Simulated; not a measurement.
**Convergence of HgTe with the plane-wave cutoff**

Method: DFT PBEsol, scalar-relativistic, plane waves, PAW.

```
CELL_PARAMETERS angstrom
4.64244 0.00600 -0.00079
-2.31603 3.97189 -0.01288
-0.00177 -0.03433 10.34840
ATOMIC_POSITIONS crystal
Hg 0.29206 0.28048 0.99477
Hg 0.99329 0.68827 0.65326
Hg 0.72694 0.97788 0.33837
Te 0.48695 0.47550 0.47800
Te 0.99824 0.51832 0.17566
Te 0.49915 0.98264 0.83729
```

- Γ-centred k-mesh: 6×6×4
- occupation rule: Gaussian smearing, 0.02 eV
- spin treatment: unpolarised
- valence charge of the PAW sets: Hg 20, Te 16

The atoms are held and the plane-wave cutoff is swept. Energies are extrapolated to zero smearing and count from the reference run, 600 eV. The cell was strained and its atoms displaced at random, so that forces don't vanish. Spin–orbit coupling is left out. Pressure is positive in compression and holds a correction for the finite cutoff (Pulay stress).

Times are rough; the reference took 2.2 min on 1 thread of Arm Neoverse V1 (shared host), peak memory 1.2 GiB.

Q: Tried: 200, 250, 300, 350, 420, 600 eV. From which plane-wave cutoff on does the energy per atom stay within 100, 10 and 1 meV of the reference?

A: 300 for 100 meV, 350 for 10 meV, none but the reference for 1 meV. The reference itself isn't shown to be converged. At 350 eV, where the energy is within 10 meV, force components already agree to within 0.003 eV/Å, where the largest force is 2.548 eV/Å.

```tsv
cutoff (eV)	ΔE (meV/atom)	P (GPa)	largest change of a force component (eV/Å)	gap on mesh (eV)	plane waves at Γ	wall time (s)
200	8916	0.07	0.251	0.342	1223	32
250	1136	0.48	0.084	0.338	1703	44
300	94.3	0.45	0.018	0.334	2271	53
350	5.00	0.39	0.003	0.332	2811	67
420	1.42	0.38	0.001	0.332	3739	78
600	0.00	0.38	0.000	0.332	6345	130
```

This form isn't the usual stable structure of the compound.